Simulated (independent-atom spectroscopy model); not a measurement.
**Ti₃H₂O₇: microprobe k-ratios**

Material: Ti₃H₂O₇, density 2.894 g/cm³ (from a DFT-relaxed cell). k-ratios are calculated against notional pure-element standards by Monte Carlo with 8000 tracks; absorption is included, secondary fluorescence is not, and H to Be give no line. Absorption of lines under 1 keV comes from tables that are poor there, so their k-ratios are uncertain by tens of per cent; lines near an edge of the matrix are ill-defined too.

Input settings:

```yaml
task: "epma"
elements: ["Ti", "H", "O"]
counts: [3, 2, 7]
density: 2.894   # g/cm^3
beam_energy: 15.0   # keV
take_off_angle: 40   # deg
```

Beam 15 keV at normal incidence, take-off angle 40°.

```
 line  mass share (%)  k-ratio  k / mass fraction  escaping fraction  mean depth (nm)
Ti Kα            55.8    0.498               0.89               0.98              520
 O Kα            43.5   0.0889               0.20               0.12              680
```

Run: 0.73 s of CPU time on 1 thread of Intel(R) Xeon(R) Processor @ 2.60GHz (shared host), peak memory 0.87 GiB. The time includes the standards where they had not yet been cached.
